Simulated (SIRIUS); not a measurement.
# CaC2 under changes of volume

One of the cells (15.974 Å³/atom); the others are scaled copies at fixed shape and fractional positions:

```
Ca C
1.0
    -1.93430    1.93430    3.20211
     1.93430   -1.93430    3.20211
     1.93430    1.93430   -3.20211
Ca C
1 2
Direct
  0.00000 0.00000 0.00000
  0.40211 0.40211 0.00000
  0.59789 0.59789 0.00000
```

The cell comes from a database or a generator and needn't be the stable form of this composition.

| Property | Result |
| --- | --- |
| Program | SIRIUS 7.12.0 |
| Functional | PBEsol |
| Potentials or basis | PseudoDojo 0.4.1 PBEsol standard (scalar relativistic) |
| Cutoff | 1127 eV |
| Density cutoff | 4507 eV |
| k mesh | 10 × 10 × 10 |
| Occupations | fermi-dirac, width 0.05 eV |
| Spin | no spin polarisation |

```csv
volume (Å³/atom),energy over the lowest point (meV/atom),pressure (GPa),gap on the mesh (eV),largest force (eV/Å)
15.016,?,?,?,?
15.335,3.69,2.9,1.12,2.010
15.655,0.00,0.7,1.16,1.364
15.974,0.38,-1.2,1.21,0.757
16.294,4.46,-3.0,1.24,0.185
16.613,11.88,-4.6,1.28,0.352
16.933,22.35,-6.0,1.31,0.857
```

Problem. What does the run at 15.016 Å³/atom give?

Solution. Energy over the lowest point 11.86 meV/atom; pressure 5.3 GPa; gap on the mesh 1.07 eV; largest force 2.698 eV/Å.

Worked out: A Birch-Murnaghan fit of order 3 (a polynomial in V^(-2/3)) to the other rows has its minimum at 15.78 Å³/atom with B0 = V·E''(V) = 97 GPa and B' = 3.9 at fixed shape and positions, which overstates the stiffness. It gives 11.86 meV/atom at 15.016 Å³/atom, against the run's 11.86, and -dE/dV = 5.3 GPa, against 5.3. A straight line through the other rows of the gap, of slope 1.93 eV per unit of ln V, extrapolates to 1.08 eV, against the run's 1.07.

Energies are extrapolated to zero smearing.

Caveats: forces of over 1 eV/Å show positions far from the minimum, so gaps and moduli don't describe the material at rest (some runs).

A mesh can miss the band edges.

Cost: 7 timed runs behind this (PBEsol single point; inputs of 3 atoms) took 43 to 62 s of wall time each (median 49 s), on 4 threads of Intel Xeon 6975P-C (Granite Rapids). The hosts were shared, so the times are rough.
